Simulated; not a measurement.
# HfH2: further runs on the relaxed cell

The task here is to estimate one member of a computed series from the others.

Method: DFT PBE, scalar-relativistic, plane waves, PAW.

## Starting point

Symmetry: I4/mmm, No. 139, tetragonal system. Conventional cell: a = 3.491 Å, b = 3.491 Å, c = 4.308 Å, α = 90.00°, β = 90.00°, γ = 90.00°. Around Hf (site symmetry 4/mmm) lie 8 H at 2.05 Å. H (site symmetry -4m2) is surrounded by 4 Hf at 2.05 Å.

Coordinates:

```
Hf H
1.0
    -1.74561    1.74561    2.15422
     1.74561   -1.74561    2.15422
     1.74561    1.74561   -2.15422
Hf H
1 2
Direct
  0.00000 0.00000 0.00000
  0.75000 0.25000 0.50000
  0.25000 0.75000 0.50000
```

It is the result of an earlier relaxation at this level (volume 8.75 Å³/atom; gap on the mesh: none (metal)).

Set-up of the first run:

input.yaml reads:

```yaml
crystal:
  lattice:
    - [-1.739, 1.739, 2.1805]
    - [1.739, -1.739, 2.1805]
    - [1.739, 1.739, -2.1805]
  atoms:
    - { symbol: Hf, position: [0.0, 0.0, 0.0] }
    - { symbol: H, position: [0.75, 0.25, 0.5] }
    - { symbol: H, position: [0.25, 0.75, 0.5] }
basis:
  ecutwfc: 420
kpoints:
  mp_grid: { grid: [16, 16, 16] }
hamiltonian:
  xc: pbe
scf:
  occupations: { method: gaussian, width: 0.1 }
output:
  forces: true
  stress: true
  eigenvalues: true
  populations: true
```

Command:

```sh
dft run input.yaml --threads 1 --pin off --max-ram 2560MiB --backend cpu --events-out ev --progress --plain --runs-dir out
```

Among the steps run: The cell as listed, for comparison; Point at V/V0 = 0.97; Point at V/V0 = 1.03; The cell scaled to 0.94 of its volume; Volume × 1.06; Point at V/V0 = 0.91; Point at V/V0 = 1.10; Point at V/V0 = 0.88.

One of the session's tables, all rows but one given; the rest of the session is left out.

It belongs to the step «Energy against volume». 

| volume (Å³/atom) | energy above the lowest point (meV/atom) | pressure (GPa) |
| --- | --- | --- |
| 7.702 | 68.7 | 23.17 |
| 7.965 | 36.7 | 16.07 |
| 8.227 | 15.6 | 9.95 |
| 8.490 | ? | ? |
| 8.752 | 0.0 | -0.01 |
| 9.015 | 3.4 | -4.02 |
| 9.277 | 12.9 | -7.50 |
| 9.627 | 33.8 | -11.44 |

**Question.** Estimate the row for volume (Å³/atom) = 8.490.

Worked estimate for «energy above the lowest point (meV/atom)». A straight line through the neighbours (8.227, 15.6) and (8.752, 0.0) gives 15.6 + (0.0 − 15.6) × (8.490 − 8.227) / (8.752 − 8.227) = 7.8; a parabola fitted to 4 rows on both sides gives 3.7.

As computed: energy above the lowest point (meV/atom): 3.7; pressure (GPa): 4.62. In «energy above the lowest point (meV/atom)» the line misses by +4.1 and the parabola by 0.0.

Wall times with 3 atoms in the input, where recorded: PBE single point, 9.5 s on one thread (processor not recorded); PBE cell relaxation, 21 s on one thread of AMD EPYC 9R45 (Zen 5); PBE fixed-volume relaxation (7 runs), 26 to 36 s each on one thread (processor not recorded). The times give a sense of scale, and aren't a controlled comparison. Some hosts were shared with other jobs. The program was a development build.
